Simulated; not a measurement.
## YSi₂: one input, then a changed one

Structure from Materials Project entry mp-2568 (possibly hypothetical), not relaxed further.

First run: DFT, LDA, all-electron LAPW, scalar-relativistic.

Command: `dft run input.yaml --threads 1 --pin off --max-ram 4096MiB --backend cpu --events-out ev --progress --plain --runs-dir out` The run took about 28 s on 1 thread of a shared machine.

```yaml
crystal:
  lattice:
    - [4.0754858592, 0.0, 0.0]
    - [-2.0377429296, 3.5294742868, 0.0]
    - [0.0, 0.0, 3.99013272]
  atoms:
    - { symbol: "Y", position: [0.0, 0.0, 0.0] }
    - { symbol: Si, position: [0.3333333333, 0.6666666667, 0.5] }
    - { symbol: Si, position: [0.6666666667, 0.3333333333, 0.5] }
kpoints:
  mp_grid: { grid: [10, 10, 9] }
  band_path:
    path:
      - [0.0, 0.0, 0.0]
      - [0.5, 0.0, 0.0]
      - [0.3333333333, 0.3333333333, 0.0]
      - [0.0, 0.0, 0.0]
      - [0.0, 0.0, 0.5]
      - [0.5, 0.0, 0.5]
      - [0.3333333333, 0.3333333333, 0.5]
      - [0.0, 0.0, 0.5]
      - [0.5, 0.0, 0.5]
    npoints: 14
scf:
  occupations: { method: fermi_dirac, width: 0.05 }
hamiltonian:
  xc: lda
  pseudopotentials: { kind: all_electron, lapw: { basis_error: 0.001 } }
output:
  forces: true
  stress: true
  eigenvalues: true
  populations: true
  dos: { projected: true, de: 0.2, e_range: [-14, 8] }
```

Result: converged; pressure -4.26 GPa; 9 SCF iterations.

Spin polarisation is left out, and whether a magnetic state lies lower isn't shown here.

The input is then changed:

```diff
@@ -27,4 +27,5 @@
   xc: lda
   pseudopotentials: { kind: all_electron, lapw: { basis_error: 0.001 } }
+  dispersion: d3bjatm
 output:
   forces: true
@@ -32,4 +33,4 @@
   eigenvalues: true
   populations: true
-  dos: { projected: true, de: 0.2, e_range: [-14, 8] }
+accuracy: low
```

Task: Predict the outcome of the changed run.

Result: It converged; pressure -7.34 GPa; 9 SCF iterations.
